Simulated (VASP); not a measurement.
MnGe, 8 atoms in the cell. The structure is cubic, space group P2_13 (No. 198). The conventional cell has a = 4.725 Å, b = 4.725 Å, c = 4.725 Å, α = 90.00°, β = 90.00°, γ = 90.00°. Ge (site symmetry 3) has 7 Mn at 2.41 to 2.65 Å as nearest neighbours. Mn (site symmetry 3) has 7 Ge at 2.41 to 2.65 Å as nearest neighbours. The cell is a database's computed one.

```yaml
Program: VASP 6.6.1
Task: single point
Functional: PBE
Potentials_or_basis: VASP PAW PBE potentials, release 64 (Ge_d, Mn_pv)
Cutoff: 520 eV
k_mesh: 5 × 5 × 5
Occupations: fermi-dirac, width 0.05 eV
Spin: no spin polarisation
Hubbard_terms: Mn d U = 3 eV
Further_INCAR_settings: ALGO = Normal; EDIFF = 1e-06
```

Potentials or basis: VASP PAW PBE potentials, release 64 (Ge_d, Mn_pv).

Run with:

```console
$ cat potpaw_PBE.64/Ge_d/POTCAR potpaw_PBE.64/Mn_pv/POTCAR > POTCAR
$ mpirun -np 1 vasp_std > vasp.out
```

Hardware: 1 thread of Intel(R) Xeon(R) Platinum 8375C CPU @ 2.90GHz (Ice Lake), with other jobs on the host.

Task: Estimate the wall time of this run.

Result: Run time: 95 s on 1 thread of Intel(R) Xeon(R) Platinum 8375C CPU @ 2.90GHz (Ice Lake) (shared host), peak memory 0.23 GiB. Counts: scf iterations 18, k points 11.
